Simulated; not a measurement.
# ScIn: enthalpy under pressure, worked through

These are results of DFT PBE, scalar-relativistic, plane waves, PAW, not measurements. Settings: 420 eV cutoff, 14×14×10 k-mesh, Gaussian smearing of 0.10 eV, collinear spin.

The relaxed crystal:

```
Sc In
1.0
     3.22158    0.00000    0.00000
     0.00000    3.22158    0.00000
     0.00000    0.00000    4.35660
Sc In
1 1
Direct
  0.00000 0.00000 0.00000
  0.50000 0.50000 0.50000
```

Cell and atoms were relaxed at each target pressure within the start's symmetry (P4/mmm), at zero temperature; other phases can be more stable under pressure. H = E + PV with P the target; E is the free energy at the smearing used, whose derivative the pressure is, per atom and counted from zero pressure.

| P (GPa) | V (Å³/atom) | E − E0 (meV) | H − H0 (meV) |
| --- | --- | --- | --- |
| 0 | 22.608 | 0.0 | 0.0 |
| 1 | 22.280 | 1.0 | 140.1 |
| 4 | 21.424 | 14.1 | 549.0 |
| 12 | 19.749 | 94.9 | 1574.1 |
| 25 | 17.972 | 294.9 | 3099.1 |
| 50 | 15.888 | 768.0 | 5726.4 |

Problem. Thermodynamics gives dH/dP = V along a relaxed path. Integrate V over P by the trapezoid rule and compare with the computed enthalpies.

Solution. With 1 eV/Å³ = 160.22 GPa, each step adds the mean volume times ΔP / 160.22:
```
P (GPa)  ∫V dP (meV) H − H0 (meV) difference (meV)
      1        140.1         140.1               0.0
      4        549.2         549.0               0.3
     12       1577.2        1574.1               3.1
     25       3107.5        3099.1               8.4
     50       5749.2        5726.4              22.8
```

V(P) curves upward, so the trapezoid rule runs high; integrating a smooth curve through the same points puts that excess at about 23.0 meV at 50 GPa, against the 22.8 meV found.

Problem. At 50 GPa, how much of the enthalpy change is stored energy and how much is the PV term?

Solution. E rises by 768 meV/atom and PV is 50 × 15.888 / 160.22 = 4958 meV/atom, so PV makes 87 % of ΔH. So between rival structures at high pressure a small difference in volume can outweigh the difference in energy: 1 % of this volume is worth 49.6 meV/atom at this pressure.

Problem. What bulk modulus do the lowest pressures give, and how is the compression shared among the axes?

Solution. From the pressures that the runs reached, -1.00 GPa (22.968 Å³) and 1.00 GPa (22.280 Å³), B = −ΔP/Δln V = 2.00 / 0.0304 = 66 GPa, a mean over that range. The linear compressibilities −Δln(length)/ΔP are 5.44 along a, 5.44 along b, 4.32 along c (in TPa⁻¹). With fixed angles they add up to 1/B: 15.19 against 15.19. Softest: a and b, at 36 % of the volume change per axis.

Run times: 7 of the runs behind this (inputs of 2 atoms) took 74 s to 2.3 min of wall time each (median 87 s), on one thread of Arm Neoverse V1 (where recorded). Of these: PBE cell relaxation, 2.3 min. Launch command of the longest: `dft run input.yaml --threads 1 --pin off --max-ram 3072MiB --backend cpu --events-out ev --progress --plain --runs-dir out`. Some hosts were shared, and the program was a development build.
